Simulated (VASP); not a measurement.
Input of a VASP 6.6.1 run:

INCAR

```
PREC = Accurate ; ENCUT = 900
EDIFF = 1E-6 ; ISMEAR = -1
SIGMA = 0.05 ; LREAL = False
LASPH = True ; NELM = 60
ALGO = Normal ; ISIF = 3
LWAVE = False ; LCHARG = False
GGA = PE ; IBRION = 2
NSW = 40 ; EDIFFG = -0.005
```

Contents of KPOINTS:

```
regular mesh
0
Gamma
  9 9 9
```

POSCAR

```
ZrS
1.0
    0.0000000000      2.6250000000      2.6250000000
    2.6250000000      0.0000000000      2.6250000000
    2.6250000000      2.6250000000      0.0000000000
Zr S
1 1
Direct
    0.0000000000      0.0000000000      0.0000000000
    0.5000000000      0.5000000000      0.5000000000
```

Potentials or basis: VASP PAW PBE potentials, release 54 (Zr_sv, S).

Command:

```console
$ cat potpaw_PBE.54/Zr_sv/POTCAR potpaw_PBE.54/S/POTCAR > POTCAR
$ mpirun -np 1 vasp_std > vasp.out
```

Problem. Estimate the relaxed volume.

Solution. 17.87 Å³/atom.

Problem. Predict the space group after relaxing (to 0.05 Å).

Solution. Fm-3m (No. 225).

Final structure:
```
CELL_PARAMETERS angstrom
0.00000 2.61451 2.61451
2.61451 0.00000 2.61451
2.61451 2.61451 0.00000
ATOMIC_POSITIONS crystal
Zr 0.00000 0.00000 0.00000
S 0.50000 0.50000 0.50000
```

Timing: the PBE cell relaxation behind this (2 atoms in its input) needed 78 s on one MPI rank of Intel Xeon Platinum 8375C (Ice Lake). The host was shared, so the time is rough.
